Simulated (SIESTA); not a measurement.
Runs of SIESTA 5.4.2 on NaTiO2. It takes space group R-3m (No. 166, trigonal). Conventional cell: a = 3.013 Å, b = 3.013 Å, c = 16.197 Å, α = 90.00°, β = 90.00°, γ = 120.00°. Ti (site symmetry -3m) has 6 O at 2.07 Å as nearest neighbours. Around Na (site symmetry -3m) lie 6 O at 2.35 Å. Around O (site symmetry 3m) lie 3 Ti at 2.07 Å and 3 Na at 2.35 Å. The cell comes from a database or a generator and needn't be the stable form of this composition.

```csv
potentials or basis,gap on the mesh (eV),pressure (GPa),largest force (eV/Å)
"PseudoDojo 0.4 standard (PBEsol files), SZP (energy shift 0.003 Ry; radii capped at 9.5 bohr)",none,-1.1,(a)
"PseudoDojo 0.4 standard (PBEsol files), DZP (energy shift 0.003 Ry; two zetas on semicore shells)",none,-2.3,(c)
"PseudoDojo 0.4 standard (PBEsol files), TZP (energy shift 0.003 Ry; two zetas on semicore shells)",none,-2.9,0.10
"PseudoDojo 0.4 standard (PBEsol files), TZDP (energy shift 0.003 Ry; two zetas on semicore shells)",none,(b),0.07
```

Alike in all rows: task band structure; level PBEsol; no spin polarisation; cell as given; k mesh 10 × 10 × 10; smearing fermi-dirac 0.05 eV; grid cutoff 800 Ry; energy shift 0.003 Ry.

Question: Fill in the values left out.

Answer: (a) 0.21; (b) -2.6; (c) 0.17.

Caveats: the basis of atomic orbitals isn't converged, which shifts pressures, moduli and gaps; an odd number of electrons without spin polarisation forces a metal; a magnetic or distorted state may lie lower; semilocal functionals often make such compounds metallic where correlation or magnetic order opens a gap, which also shifts bond lengths.

A gap of «none» marks a metal or a gap under the smearing width.

Cost: 4 timed runs behind this (PBEsol band structure; inputs of 4 atoms) needed 4.9 to 15 min of wall time each, on one thread of Arm Neoverse V1. Launch command of the longest: `siesta NaTiO2.fdf > NaTiO2.out 2>&1`. The hosts were shared with other jobs, which can slow a run.
